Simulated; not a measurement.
SrPb3, DFT, LDA, all-electron LAPW, scalar-relativistic, run on 1 thread of Arm Neoverse V1 on a shared host.

The geometry is COD entry 1523141, unchecked; take it as a test cell. It is an old determination, and later ones may differ. The listed cell was then made from it by scaling, straining or moving an atom.

Command: `dft run input.yaml --threads 1 --pin off --max-ram 4096MiB --backend cpu --events-out ev --progress --plain --runs-dir out`

```yaml
crystal:
  lattice:
    - [4.955, 0.0, 0.0]
    - [0.0, 4.955, 0.0]
    - [0.0, 0.0, 5.07525]
  atoms:
    - { symbol: Sr, position: [0.0, 0.0, 0.0] }
    - { symbol: Pb, position: [0.5, 0.5, 0.0] }
    - { symbol: Pb, position: [0.0, 0.5, 0.5] }
    - { symbol: Pb, position: [0.5, 0.0, 0.5] }
kpoints:
  mp_grid: { grid: [7, 7, 7] }
  band_path:
    path:
      - [0.0, 0.0, 0.0]
      - [0.0, 0.5, 0.0]
      - [0.5, 0.5, 0.0]
      - [0.0, 0.0, 0.0]
      - [0.0, 0.0, 0.5]
      - [0.0, 0.5, 0.5]
      - [0.5, 0.5, 0.5]
      - [0.0, 0.0, 0.5]
      - [0.0, 0.5, 0.0]
    npoints: 5
scf:
  occupations: { method: fermi_dirac, width: 0.03 }
hamiltonian:
  xc: lda
  pseudopotentials: { kind: all_electron, lapw: { basis_error: 0.001 } }
output:
  forces: true
  stress: true
  eigenvalues: true
```

**Question.** How large is the problem that the program sets up?

**Answer.** 40 irreducible k-points, 523 plane waves at Γ, 77 bands.

**Question.** About how long does it take, and how much memory does it use?

**Answer.** 110 s of wall time for 12 SCF iterations, with a peak of 0.59 GiB. Times on shared machines scatter by tens of per cent.
